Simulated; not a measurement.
VN$_{2}$: comparing deformations

These are results of an electronic-structure code, DFT PBEsol, scalar-relativistic, plane waves, PAW, not measurements. Settings: plane waves to 420 eV, k-mesh 16×16×16 (Γ-centred), Gaussian smearing 0.15 eV. No spin polarisation. Energies are free energies at this smearing, counted from the undisturbed cell; pressure is positive in compression.

Zero of the scan (relaxed at this level; with this scan's settings it stands at 0.1 GPa):

```
CELL_PARAMETERS angstrom
-2.13032 2.13032 2.45528
2.13032 -2.13032 2.45528
2.13032 2.13032 -2.45528
ATOMIC_POSITIONS crystal
V 0.25000 0.25000 0.00000
V 0.75000 0.75000 0.00000
N 0.11426 0.61426 0.72852
N 0.61426 0.88574 0.50000
N 0.88574 0.38574 0.27148
N 0.38574 0.11426 0.50000
```

The cell is strained by ε times a Voigt pattern (xx, yy, zz, yz, xz, xy; engineering shear) with fractional coordinates fixed. τ = (1/V0) dE/dε comes from the stress tensor. Of each scan, only the three points used here are listed.

| pattern | ε | τ (GPa) |
| --- | --- | --- |
| (1, -1, 0, 0, 0, 0) | -0.0025 | -2.53 |
| (1, -1, 0, 0, 0, 0) | 0.0000 | 0.00 |
| (1, -1, 0, 0, 0, 0) | 0.0025 | 2.53 |
| (0, 0, 0, 0, 1, 0) | -0.0150 | -3.46 |
| (0, 0, 0, 0, 1, 0) | 0.0000 | 0.00 |
| (0, 0, 0, 0, 1, 0) | 0.0150 | 3.46 |
| (1, 1, 0, 0, 0, 0) | -0.0250 | -52.28 |
| (1, 1, 0, 0, 0, 0) | 0.0000 | -0.02 |
| (1, 1, 0, 0, 0, 0) | 0.0250 | 44.88 |
| (0, 0, 1, 0, 0, 0) | -0.0250 | -18.12 |
| (0, 0, 1, 0, 0, 0) | 0.0000 | -0.20 |
| (0, 0, 1, 0, 0, 0) | 0.0250 | 13.77 |

**Question.** Which constants do the scans give, and which deformation costs least for the same size of strain tensor?

**Answer.** The slope dτ/dε at zero (parabola through three points) is pᵀCp: (1, -1, 0, 0, 0, 0) gives C11 + C22 − 2 C12 = 1012 GPa; (0, 0, 0, 0, 1, 0) gives C55 = 230 GPa; (1, 1, 0, 0, 0, 0) gives C11 + C22 + 2 C12 = 1943 GPa; (0, 0, 1, 0, 0, 0) gives C33 = 638 GPa. The size of the strain tensor, ε:ε, is ε² times 2.0, 0.5, 2.0, 1.0. Per unit of it the stiffnesses are 506, 461, 972, 638 GPa, so (0, 0, 0, 0, 1, 0) is the softest of these: at ε:ε = (1 %)² the quadratic term costs 1.07 meV/atom against 2.25 for the stiffest. These are clamped-ion values.

Forces appear on the atoms along this scan, and letting them relax would lower the energy and soften the response. In a metal these slopes depend on the k mesh and the smearing.

Cost: 38 of the runs behind this (PBEsol single point; inputs of 6 atoms) needed 7.4 to 32 s of wall time each (median 12 s), on 1 to 2 threads of Arm Neoverse V2 or Intel Xeon 6975P-C (Granite Rapids). Launch command of the longest: `dft run input.yaml --threads 1 --pin off --max-ram 2560MiB --backend cpu --events-out ev --progress --plain --runs-dir out`. The hosts were shared, so the times are rough. The program was a development build.
